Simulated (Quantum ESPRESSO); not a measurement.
Write the native input for Quantum ESPRESSO 7.5 that does the following.

```
Task                        : band structure
Functional                  : LDA
Potentials or basis         : GBRV 1.5 LDA
Cutoff                      : 612 eV
Density cutoff              : 4898 eV
k mesh                      : 8 × 8 × 8
Occupations                 : fermi-dirac, width 0.05 eV
Spin                        : no spin polarisation
Form of the LDA correlation : PZ81
Mixing beta                 : 0.5
Most SCF iterations         : 120
SCF threshold               : 1.2e-09 Ry
```

The system is SiO2.

```
CELL_PARAMETERS angstrom
-2.47729 2.47729 3.65567
2.47729 -2.47729 3.65567
2.47729 2.47729 -3.65567
ATOMIC_POSITIONS crystal
Si 0.75000 0.25000 0.50000
Si 0.00000 0.00000 0.00000
O 0.87500 0.02821 0.65321
O 0.77821 0.12500 0.15321
O 0.97179 0.62500 0.84679
O 0.37500 0.22179 0.34679
```

The cell comes from a database or a generator and needn't be the stable form of this composition.

These files were run (other wordings do the same):

pw.in

```
&CONTROL
  calculation = 'scf'
  prefix = 'pwscf'
  outdir = './tmp'
  pseudo_dir = './pseudo'
  tprnfor = .true.
  tstress = .true.
  disk_io = 'low'
/
&SYSTEM
  ibrav = 0
  celldm(1) = 8
  nat = 6
  ntyp = 2
  ecutwfc = 45
  ecutrho = 360
  nbnd = 24
  occupations = 'smearing'
  smearing = 'fd'
  degauss = 0.00367493
/
&ELECTRONS
  conv_thr = 1.2d-09
  electron_maxstep = 120
  mixing_beta = 0.5
/
ATOMIC_SPECIES
Si    28.0850 si_lda_v1.uspp.F.UPF
O     15.9990 o_lda_v1.2.uspp.F.UPF
CELL_PARAMETERS alat
 -0.5851750632063   0.5851750632063   0.8635271811786
  0.5851750632063  -0.5851750632063   0.8635271811786
  0.5851750632063   0.5851750632063  -0.8635271811786
ATOMIC_POSITIONS crystal
Si     0.7500000000    0.2500000000    0.5000000000
Si     0.0000000000    0.0000000000    0.0000000000
O      0.8750000000    0.0282138700    0.6532138700
O      0.7782138700    0.1250000000    0.1532138700
O      0.9717861300    0.6250000000    0.8467861300
O      0.3750000000    0.2217861300    0.3467861300
K_POINTS automatic
8 8 8 0 0 0
```

bands.in

```
&CONTROL
  calculation = 'bands'
  prefix = 'pwscf'
  outdir = './tmp'
  pseudo_dir = './pseudo'
  disk_io = 'low'
  verbosity = 'high'
/
&SYSTEM
  ibrav = 0
  celldm(1) = 8
  nat = 6
  ntyp = 2
  ecutwfc = 45
  ecutrho = 360
  nbnd = 24
  occupations = 'smearing'
  smearing = 'fd'
  degauss = 0.00367493
/
&ELECTRONS
  conv_thr = 1d-08
  electron_maxstep = 120
  mixing_beta = 0.5
  diago_full_acc = .true.
  startingwfc = 'random'
/
ATOMIC_SPECIES
Si    28.0850 si_lda_v1.uspp.F.UPF
O     15.9990 o_lda_v1.2.uspp.F.UPF
CELL_PARAMETERS alat
 -0.5851750632063   0.5851750632063   0.8635271811786
  0.5851750632063  -0.5851750632063   0.8635271811786
  0.5851750632063   0.5851750632063  -0.8635271811786
ATOMIC_POSITIONS crystal
Si     0.7500000000    0.2500000000    0.5000000000
Si     0.0000000000    0.0000000000    0.0000000000
O      0.8750000000    0.0282138700    0.6532138700
O      0.7782138700    0.1250000000    0.1532138700
O      0.9717861300    0.6250000000    0.8467861300
O      0.3750000000    0.2217861300    0.3467861300
K_POINTS crystal
60
 0.0000000000  0.0000000000  0.0000000000 1
 0.0000000000  0.0000000000  0.0714285714 1
 0.0000000000  0.0000000000  0.1428571429 1
 0.0000000000  0.0000000000  0.2142857143 1
 0.0000000000  0.0000000000  0.2857142857 1
 0.0000000000  0.0000000000  0.3571428571 1
 0.0000000000  0.0000000000  0.4285714286 1
 0.0000000000  0.0000000000  0.5000000000 1
-0.0765364556  0.0765364556  0.5000000000 1
-0.1530729112  0.1530729112  0.5000000000 1
-0.2296093669  0.2296093669  0.5000000000 1
-0.2972070251  0.2972070251  0.4324023417 1
-0.3648046834  0.3648046834  0.3648046834 1
-0.3192040980  0.3192040980  0.3192040980 1
-0.2736035126  0.2736035126  0.2736035126 1
-0.2280029271  0.2280029271  0.2280029271 1
-0.1824023417  0.1824023417  0.1824023417 1
-0.1368017563  0.1368017563  0.1368017563 1
-0.0912011709  0.0912011709  0.0912011709 1
-0.0456005854  0.0456005854  0.0456005854 1
 0.0000000000  0.0000000000  0.0000000000 1
 0.0625000000  0.0625000000 -0.0625000000 1
 0.1250000000  0.1250000000 -0.1250000000 1
 0.1875000000  0.1875000000 -0.1875000000 1
 0.2500000000  0.2500000000 -0.2500000000 1
 0.3125000000  0.3125000000 -0.3125000000 1
 0.3750000000  0.3750000000 -0.3750000000 1
 0.4375000000  0.4375000000 -0.4375000000 1
 0.5000000000  0.5000000000 -0.5000000000 1
 0.4549348945  0.5450651055 -0.4549348945 1
 0.4098697890  0.5901302110 -0.4098697890 1
 0.3648046834  0.6351953166 -0.3648046834 1
 0.2918437467  0.6081562533 -0.2918437467 1
 0.2188828101  0.5811171899 -0.2188828101 1
 0.1459218734  0.5540781266 -0.1459218734 1
 0.0729609367  0.5270390633 -0.0729609367 1
 0.0000000000  0.5000000000  0.0000000000 1
 0.0416666667  0.4583333333  0.0416666667 1
 0.0833333333  0.4166666667  0.0833333333 1
 0.1250000000  0.3750000000  0.1250000000 1
 0.1666666667  0.3333333333  0.1666666667 1
 0.2083333333  0.2916666667  0.2083333333 1
 0.2500000000  0.2500000000  0.2500000000 1
 0.2916666667  0.2916666667  0.1700651055 1
 0.3333333333  0.3333333333  0.0901302110 1
 0.3750000000  0.3750000000  0.0101953166 1
 0.4166666667  0.4166666667 -0.0697395779 1
 0.4583333333  0.4583333333 -0.1496744724 1
 0.5000000000  0.5000000000 -0.2296093669 1
 0.5000000000  0.5000000000 -0.2836874935 1
 0.5000000000  0.5000000000 -0.3377656201 1
 0.5000000000  0.5000000000 -0.3918437467 1
 0.5000000000  0.5000000000 -0.4459218734 1
 0.5000000000  0.5000000000 -0.5000000000 1
 0.0000000000  0.0000000000  0.5000000000 1
 0.0500000000  0.0500000000  0.4500000000 1
 0.1000000000  0.1000000000  0.4000000000 1
 0.1500000000  0.1500000000  0.3500000000 1
 0.2000000000  0.2000000000  0.3000000000 1
 0.2500000000  0.2500000000  0.2500000000 1
```

Potentials or basis: GBRV 1.5 LDA.

Command:

```bash
$ OMP_NUM_THREADS=1 mpirun -n 2 pw.x -nk 2 -in pw.in > pw.out
$ OMP_NUM_THREADS=1 mpirun -n 2 pw.x -nk 2 -in bands.in > bands.out
```

Results of the run:

```
Pressure                : -1.2 GPa
Largest force           : 0.060 eV/Å
Band gap on the k mesh  : 5.72 eV, direct
Band gap along the path : 5.72 eV, direct
```

It took 52 s on 2 MPI ranks on AMD EPYC 9R45 96-Core Processor (Zen 5) (shared host), peak memory 0.44 GiB a rank.
